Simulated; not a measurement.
GaAs (P6_3mc) from a database structure, relaxed with r2SCAN in a PAW code. The symmetry is P6_3mc (No. 186, hexagonal); a = 3.995 Å, c = 6.583 Å in the conventional setting, 22.75 Å³ an atom. Around Ga lie 4 As at 2.45–2.46 Å; around As lie 4 Ga at 2.45–2.46 Å.

The axes x, y and z are those of this cell:
```yaml
crystal:
  lattice:
    - [3.99491, 0.00000, 0.00000]
    - [-1.99745, 3.45969, 0.00000]
    - [0.00000, 0.00000, 6.58303]
  atoms:
    - { symbol: Ga, position: [0.33333, 0.66667, 0.00005] }
    - { symbol: Ga, position: [0.66667, 0.33333, 0.50005] }
    - { symbol: As, position: [0.33333, 0.66667, 0.37395] }
    - { symbol: As, position: [0.66667, 0.33333, 0.87395] }
```

Unstrained: The PBE gap is direct at Γ: 0.469 eV. The r2SCAN gap is direct at Γ: 0.969 eV. Meshes: PBE 12×12×4, r2SCAN 12×12×4. Strains are changes of length per length. After each strain the atoms were relaxed again with r2SCAN within the symmetry that the strain leaves, so tilts or polar shifts that break it weren't tested; points keep the names that they have in the unstrained zone. Calculated for a static, non-magnetic cell.

(1) Apply epitaxial +3.44 % in the xy plane, free normal strain -1.07 %. How far does the gap move, against the unstrained cell?

(2) Estimate what isotropic -3.29 % on every length does to the gap.

(3) Estimate what isotropic -2.92 % on every length does to the gap.

(4) Apply uniaxial +2.51 % along y, other directions held. How far does the gap move, against the unstrained cell?

(5) Order the strained cells by their r2SCAN gap, smallest first.
A. uniaxial +2.51 % along y, other directions held
B. epitaxial +3.44 % in the xy plane
C. isotropic -2.92 % on every length
D. isotropic -3.29 % on every length

Results:

(1) PBE: the gap goes from 0.469 to 0.082 eV (-0.387 eV); least and direct gap lie within 0.04 eV, so its kind isn't settled; so small a gap is at the limit of these settings; with r2SCAN the top three valence levels at Γ, grouped 2+1 from the top over 187 meV, become 1+2 over 69 meV. r2SCAN: the gap goes from 0.969 to 0.464 eV (-0.505 eV). The r2SCAN energy rises by 27.7 meV an atom.

(2) PBE: the gap goes from 0.469 to 0.941 eV (+0.472 eV); with r2SCAN the top three valence levels at Γ, grouped 2+1 from the top over 187 meV, become 2+1 over 231 meV. r2SCAN: the gap goes from 0.969 to 1.343 eV (+0.374 eV). The r2SCAN energy rises by 56.2 meV an atom.

(3) PBE: the gap goes from 0.469 to 0.913 eV (+0.444 eV); with r2SCAN the top three valence levels at Γ, grouped 2+1 from the top over 187 meV, become 2+1 over 226 meV. r2SCAN: the gap goes from 0.969 to 1.312 eV (+0.343 eV). The r2SCAN energy rises by 43.7 meV an atom.

(4) PBE: the gap goes from 0.469 to 0.241 eV (-0.228 eV); with r2SCAN the top three valence levels at Γ, grouped 2+1 from the top over 187 meV, become 1+1+1 over 173 meV. r2SCAN: the gap goes from 0.969 to 0.728 eV (-0.241 eV). The r2SCAN energy rises by 6.2 meV an atom.

(5) B (0.46 eV), A (0.73 eV), C (1.31 eV), D (1.34 eV).

Spin-orbit coupling is left out.

Gaps or overlaps of about a tenth of an eV are at the limit of these meshes: between the points read a gap can be smaller or closed.

The splittings at Γ are without spin-orbit coupling, which regroups them where it is of like size or larger.

Wall time of the runs with 4 atoms in the input: PBE single point (5 runs), 8.3 to 25 s each; r2SCAN single point (5 runs), 17 to 53 s each. They ran on 4 threads of Intel Xeon at 2.5 GHz (Skylake/Cascade Lake). Launch command: `dft run input.yaml --threads 4 --pin off --max-ram 4608MiB --backend cpu --events-out ev --progress --plain --runs-dir out`. Each time covers all that its run computed. The hosts were shared, so the times are rough. The program was a development build.
